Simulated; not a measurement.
## SnS: convergence with smearing width

SnS:

```
CELL_PARAMETERS angstrom
0.00000 2.90000 2.90000
2.90000 0.00000 2.90000
2.90000 2.90000 0.00000
ATOMIC_POSITIONS crystal
Sn 0.50000 0.50000 0.50000
S 0.00000 0.00000 0.00000
```

Measurements of this composition are mostly on another form, of space group No. 62.

* Program: an electronic-structure code
* Task: convergence study
* Functional: PBE0
* Potentials or basis: built-in PAW
* Cutoff: 420 eV (not typed: the program's choice for these potentials)
* k mesh: 4 × 4 × 4
* Occupations: cold, width 0.3 eV
* Spin: no spin polarisation

These are the settings of the first run; the series varies smearing width, with any setting tied to it.

Hardware: 2 threads of Arm Neoverse V1, with other jobs on the host.

| smearing width | energy less the tightest run, at zero smearing (meV/atom) | SCF cycles | CPU time (s) | peak memory (GiB) |
| --- | --- | --- | --- | --- |
| 0.3 eV | 0.00 | 18 | 15 | 0.62 |
| 0.2 eV | 0.00 | 17 | 14 | 0.62 |
| 0.15 eV | 0.00 | 18 | 14 | 0.62 |
| 0.1 eV | 0.00 | 15 | 14 | 0.62 |
| 0.05 eV | 0.00 | 14 | 14 | 0.62 |
| 0.025 eV | 0.00 | 14 | 14 | 0.62 |
| 0.01 eV | 0.00 | 14 | 14 | 0.62 |
| 0.005 eV | 0.00 | 14 | 14 | 0.62 |

Against the tightest run, the energy stays within 1 meV/atom from 0.3 eV on. The tightest run that finished is the yardstick and may itself not be fully converged.

Caveat, for the tightest run too: the k mesh is coarse (spacing up to 0.47 Å⁻¹), so the values aren't converged, least of all with exact exchange.
